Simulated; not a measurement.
# Re, hcp: geometry optimisation

Level of theory: DFT, r2SCAN, plane waves (500 eV) with PAW, scalar-relativistic. (PAW data from PBE, frozen cores regenerated.)

k-point mesh 13×13×7, Fermi-Dirac smearing 0.1 eV, no spin polarisation. Cell and atoms relax.

Starting structure:

```
Re
1.0
     2.76080    0.00000    0.00000
    -1.38040    2.39092    0.00000
     0.00000    0.00000    4.45820
Re
2
Direct
  0.33333 0.66667 0.25000
  0.66667 0.33333 0.75000
```

**Question.** What cell does the relaxation end in?

**Answer.** P6_3/mmc with a = 2.760 Å, c = 4.457 Å (c/a = 1.615); 14.70 Å³ per atom against 14.71 at the start (-0.1 %).

**Question.** How much energy does the relaxation gain?

**Answer.** 0.0 meV per atom.

Path of the relaxation (the plane waves are chosen anew near the end, which can shift the energy a little):

| step | E − E(final) (meV/atom) | V (Å³/atom) | P (GPa) | max force (eV/Å) |
| --- | --- | --- | --- | --- |
| 0 | 0.02 | 14.714 | -0.36 | 0.000 |
| 1 | 0.00 | 14.700 | 0.00 | 0.000 |
| 2 | 0.00 | 14.700 | 0.00 | 0.000 |

The r2SCAN relaxation behind this (2 atoms in its input) needed 29 s (wall time) on one thread (processor not recorded). The program was a development build.
